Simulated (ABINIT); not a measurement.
Input of an ABINIT 10.8.3 (patched build) run:

run.abi

```
# Pseudopotentials
pp_dirpath "./"
pseudos "Au.GGA_PBE-JTH.xml, Sn.GGA_PBE-JTH.xml"

# Structure
acell 8.1522785016 8.1522785016 10.4161703989
rprim
     1.0000000000     0.0000000000     0.0000000000
    -0.5000000000     0.8660254038     0.0000000000
     0.0000000000     0.0000000000     1.0000000000
ntypat 2
znucl 79 50
natom 4
typat 1 1 2 2
xred
     0.0000000000     0.0000000000     0.5000000000
     0.0000000000     0.0000000000     0.0000000000
     0.6666666667     0.3333333333     0.7500000000
     0.3333333333     0.6666666667     0.2500000000

# Plane-wave basis
ecut 22.0
pawecutdg 44.0

# k points
kptopt 1
ngkpt 4 4 3
nshiftk 1
shiftk 0.0 0.0 0.0

# Exchange and correlation
ixc 11

# Bands and occupations
nband 30
occopt 3
tsmear 0.00183747

# SCF cycle
nstep 100
tolvrs 1.0e-9

# Output
iomode 3
prtwf 0
prtden 0
prteig 0
prtebands 0
```

Potentials or basis: JTH PAW PBE v2.0.

Run with:

```console
$ abinit run.abi > log 2>&1
```

(1) Predict the band gap on the k mesh.

(2) Predict the pressure.

Answers

(1) none (metal or under the smearing width).

(2) 6.8 GPa.

Caveat: the k mesh is coarse (spacing up to 0.42 Å⁻¹), so the values aren't converged.

Cost: the PBE single point behind this (4 atoms in its input) took 83 s of wall time on one thread of Arm Neoverse V1. The host was shared with other jobs.
